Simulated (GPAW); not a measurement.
TiB2:

```xyz
3
Lattice="3.0292 0.0000 0.0000 -1.5146 2.6234 0.0000 0.0000 0.0000 3.2284" Properties=species:S:1:pos:R:3 pbc="T T T"
Ti    0.0000    0.0000    0.0000
B     1.5146    0.8745    1.6142
B     0.0000    1.7489    1.6142
```

```yaml
Program: GPAW 26.7.0
Task: relaxation of cell and atoms
Functional: PBEsol
Potentials_or_basis: PAW data sets generated in the run's folder for this functional
Cutoff: 800 eV
Basis: pw
k_mesh: 7 × 7 × 6
Occupations: fermi-dirac, width 0.05 eV
Spin: no spin polarisation
```

At the start: pressure -4.6 GPa; volume 8.55 Å³/atom.

Question: Where does the relaxation end?

Answer: Over 5 steps the energy falls by 2.6 meV/atom and the volume is 8.39 Å³/atom (-1.9 %); space group P6/mmm (No. 191, to 0.05 Å).

Step by step:
| step | energy change (eV) | largest force (eV/Å) | pressure (GPa) | volume (Å³) |
| --- | --- | --- | --- | --- |
| 1 | 0.0000 | 0.0000 | -4.65 | 25.66 |
| 2 | -0.0024 | 0.0000 | -3.79 | 25.56 |
| 3 | -0.0070 | 0.0000 | 0.44 | 25.14 |
| 4 | -0.0071 | 0.0000 | 0.36 | 25.14 |
| 5 | -0.0077 | 0.0000 | 0.00 | 25.16 |

Final structure:
```
CELL_PARAMETERS angstrom
3.02016 0.00000 0.00000
-1.51008 2.61554 0.00000
0.00000 0.00000 3.18539
ATOMIC_POSITIONS crystal
Ti 0.00000 0.00000 0.00000
B 0.66667 0.33333 0.50000
B 0.33333 0.66667 0.50000
```

Caveat: the real-space grid changes only in steps as the cell moves.

Cost: the PBEsol cell relaxation behind this (3 atoms in its input) needed 64 s of wall time on one thread of Arm Neoverse V1. The host was shared with other jobs.
